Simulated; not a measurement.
Crystal: MnPd.

```
CELL_PARAMETERS angstrom
2.87700 0.00000 0.00000
0.00000 2.87700 0.00000
0.00000 0.00000 3.58500
ATOMIC_POSITIONS crystal
Pd 0.50000 0.50000 0.50000
Mn 0.00000 0.00000 0.00000
```

- Program: an electronic-structure code
- Task: relaxation of cell and atoms
- Functional: PBEsol0
- Potentials or basis: built-in PAW
- Cutoff: 420 eV (not typed: the program's choice for these potentials)
- k mesh: 5 × 5 × 4
- Occupations: fermi-dirac, width 0.05 eV
- Spin: collinear spin, ferromagnetic start
- Starting moments: [0.0, 4.0] μB

At the start: volume 14.84 Å³/atom.

Task: Where does the relaxation end?

Result: It ends after 6 steps and the volume is 14.99 Å³/atom (+1.1 %); space group P4/mmm (No. 123, to 0.05 Å); moment 4.74 μB per cell.

Step by step:
| step | energy change (eV) | largest force (eV/Å) | volume (Å³) |
| --- | --- | --- | --- |
| 1 | 0.0000 | 0.0000 | 29.67 |
| 2 | -0.0774 | 0.0000 | 29.97 |
| 3 | -0.0814 | 0.0000 | 29.93 |
| 4 | -0.0840 | 0.0000 | 30.02 |
| 5 | -0.0840 | 0.0000 | 29.99 |
| 6 | -0.0841 | 0.0000 | 29.99 |

Final structure:
```
CELL_PARAMETERS angstrom
2.99384 0.00000 0.00000
0.00000 2.99384 0.00000
0.00000 0.00000 3.34579
ATOMIC_POSITIONS crystal
Pd 0.50000 0.50000 0.50000
Mn 0.00000 0.00000 0.00000
```

Caveat: the k mesh is coarse (spacing up to 0.44 Å⁻¹), so the values aren't converged, least of all with exact exchange; the magnetic or orbital state may not be the lowest; the plane-wave basis is chosen anew once the cell has moved, so the energies of steps on either side of that aren't comparable; the PAW data sets come from PBE, with cores solved anew for the run's functional, which leaves a small shift of forces and pressure.

Timing: the PBEsol0 cell relaxation behind this (2 atoms in its input) needed 1.8 min on 2 threads of Intel Xeon Platinum 8488C (Sapphire Rapids), with a peak memory of 0.96 GiB. Launch command: `dft run input.yaml --threads 2 --pin off --max-ram 5632MiB --backend cpu --events-out ev --progress --plain --runs-dir out`. The host was shared, so the time is rough. The program was a development build.
